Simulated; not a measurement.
Debugging a projected density of states of NbC, space group P6_3/mmc (unnamed code through its Python package).

Input file `nbc.cif`:
```cif
data_NbC
_cell_length_a 3.136174
_cell_length_b 3.136174
_cell_length_c 5.366184
_cell_angle_alpha 90.00000
_cell_angle_beta 90.00000
_cell_angle_gamma 120.00000
_symmetry_space_group_name_H-M 'P 1'
_symmetry_Int_Tables_number 1
loop_
_symmetry_equiv_pos_as_xyz
'x, y, z'
loop_
_atom_site_label
_atom_site_type_symbol
_atom_site_fract_x
_atom_site_fract_y
_atom_site_fract_z
Nb1 Nb    0.666667    0.333333    0.750000
Nb2 Nb    0.333333    0.666667    0.250000
C3 C    0.000000    0.000000    0.000000
C4 C    0.000000    0.000000    0.500000
```

`nbc.py`
```python
"""Projected density of states of NbC."""

from dataclasses import dataclass
import warnings

import dft as az
from ase.io import read
import numpy as np


@dataclass
class RunConfig:
    kgrid: tuple[int, ...] = (8, 8, 4)
    smearing: str = "fixed"
    max_iterations: int = 90


opts = RunConfig()


def main() -> None:
    atoms = read("nbc.cif")
    crystal = az.Crystal.from_ase(atoms)

    base = (
        crystal.calculation()
        .functional(az.Functional.PBESOL)
        .basis(31 * az.Ry)
        .kpoints(*opts.kgrid, center="gamma")  # sampling of the Brillouin zone
        .occupations(opts.smearing)  # whole-number filling, right only where there is a gap
        .scf(max_iterations=opts.max_iterations)
        .density_of_states(projected=True, method="smearing", broadening_width=0.15, energy_step=0.1)
    )
    with warnings.catch_warnings(record=True) as caught:
        warnings.simplefilter("always")
        done = base.run(threads=1)
    print("warnings raised:", sorted(w.category.__name__ for w in caught) or "none")
    rep = done.report

    dos = done.density_of_states()
    energy = np.asarray(dos.energies_ev) - dos.fermi_ev
    curves = {}
    for site in done.projected_density_of_states().sites:
        for shell in site.shells:
            weight = sum(np.sum(curve.g_bin_mean_per_ev, axis=0) for curve in shell.curves)
            name = f"{site.species} {shell.label}"
            curves[name] = curves.get(name, 0) + weight

    step = energy[1] - energy[0]
    windows = [(-6, -3), (-3, 0), (0, 6)]
    print("states by shell in windows of E - E_F (eV):", windows)
    for name, g in curves.items():
        print(f"{name:8s}", " ".join(f"{step * g[(energy >= a) & (energy < b)].sum():8.3f}" for a, b in windows))
    filled = (energy < 0) & (energy > -6)
    for name, g in curves.items():
        if g[filled].sum() * step > 0.5:
            print(f"centre of {name}: {np.average(energy[filled], weights=g[filled]):.2f} eV")


if __name__ == "__main__":
    main()
```

```console
$ python nbc.py
warnings raised: ['DeckWarning', 'RunWarning', 'RunWarning', 'RunWarning']
states by shell in windows of E - E_F (eV): [(-6, -3), (-3, 0), (0, 6)]
Nb 4S       0.016    0.002    0.006
Nb 5S       0.108    0.042    0.111
Nb 4P       0.112    0.019    0.006
Nb 4D       3.797    3.423    4.227
C 2S        0.095    0.018    0.197
C 2P        3.370    1.265    0.756
centre of Nb 4D: -3.11 eV
centre of C 2P: -3.95 eV
```

No error stopped it. What is wrong with the input all the same?

The fault: fixed occupations, though the bands overlap at this level of theory. The correction:

```diff
--- before
+++ after
@@ -13,4 +13,5 @@
     kgrid: tuple[int, ...] = (8, 8, 4)
-    smearing: str = "fixed"
+    smearing: str = "Methfessel-Paxton"
     max_iterations: int = 90
+    n_empty: int = 14
 
@@ -29,4 +30,5 @@
         .kpoints(*opts.kgrid, center="gamma")  # sampling of the Brillouin zone
-        .occupations(opts.smearing)  # whole-number filling, right only where there is a gap
+        .occupations(opts.smearing)  # fractional filling near the Fermi level
         .scf(max_iterations=opts.max_iterations)
+        .scf(extra_bands=opts.n_empty)
         .density_of_states(projected=True, method="smearing", broadening_width=0.15, energy_step=0.1)
```

The mended script runs so:

```console
$ python nbc.py
warnings raised: ['DeckWarning']
states by shell in windows of E - E_F (eV): [(-6, -3), (-3, 0), (0, 6)]
Nb 4S       0.062    0.004    0.018
Nb 5S       0.236    0.041    0.292
Nb 4P       0.153    0.050    0.030
Nb 4D       3.858    2.800   10.292
C 2S        0.141    0.043    0.967
C 2P        3.904    2.150    3.188
centre of Nb 4D: -3.19 eV
centre of C 2P: -3.45 eV
```

No spin polarisation was allowed. The mesh is modest for a metal, so energies can be off by several to tens of meV an atom and pressures by half a GPa or more; differences at equal mesh fare better. The structure comes from a database of computed cells and needn't be a stable or known phase. Curves are summed over the cell's atoms. Only shells that the potentials hold have channels, so projections don't add up to the total, least of all where a shell is missing (p of most metals); heights and places of peaks move with the mesh. The density of states is complete only as far up as bands were computed. A band centre counts only the states inside the window taken. Hardware and time: 3 s on 1 thread of Arm Neoverse V2, on a shared host, peak memory 0.43 GiB.
